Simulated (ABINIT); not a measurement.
The system is LiSi.

```xyz
4
Lattice="0.0000 3.1106 3.1106 3.1106 0.0000 3.1106 3.1106 3.1106 0.0000" Properties=species:S:1:pos:R:3 pbc="T T T"
Si    3.1106    3.1106    3.1106
Si    4.6659    4.6659    4.6659
Li    1.5553    1.5553    1.5553
Li    0.0000    0.0000    0.0000
```

The cell comes from a database or a generator and needn't be the stable form of this composition.

| Property | Result |
| --- | --- |
| Program | ABINIT 10.8.3 (patched build) |
| Task | single point |
| Functional | PBE |
| Potentials or basis | JTH PAW PBE v2.0 |
| Cutoff | 408 eV |
| k mesh | 7 × 7 × 7 |
| Occupations | fermi-dirac, width 0.05 eV |
| Spin | no spin polarisation |

On this cell: pressure 0.0 GPa; largest force zero by symmetry; band gap on the k mesh none (metal or under the smearing width).

The same run follows on a disturbed copy (atoms moved at random, drawn with an rms of 0.05 Å):

```
Si Li
1.0
     0.00000    3.11061    3.11061
     3.11061    0.00000    3.11061
     3.11061    3.11061    0.00000
Si Li
2 2
Cartesian
  2.9921 3.0965 3.1609
  4.6387 4.6668 4.6997
  1.5199 1.5536 1.5977
  -0.0200 0.0087 -0.0268
```

Problem. What does the disturbed cell give?

Solution. The energy (extrapolated to zero smearing) moves by +0.4 meV/atom; pressure 0.0 GPa; largest force 0.188 eV/Å; band gap on the k mesh none (metal or under the smearing width).

Forces in eV/Å, atoms in the order of the input:
```
Si  -0.029 -0.044  0.051
Si   0.133  0.056 -0.121
Li  -0.101 -0.011 -0.049
Li  -0.003 -0.002  0.119
```

Stress tensor (GPa, compression positive):
```
 0.31  0.14 -0.04
 0.14 -0.07  0.06
-0.04  0.06 -0.13
```

Cost: of two timed runs behind this (PBE single point; inputs of 4 atoms), the shorter took 26 s of wall time and the longer 2.2 min, on one thread of Arm Neoverse V1. Launch command: `abinit run.abi > log 2>&1`. The hosts were shared with other jobs.
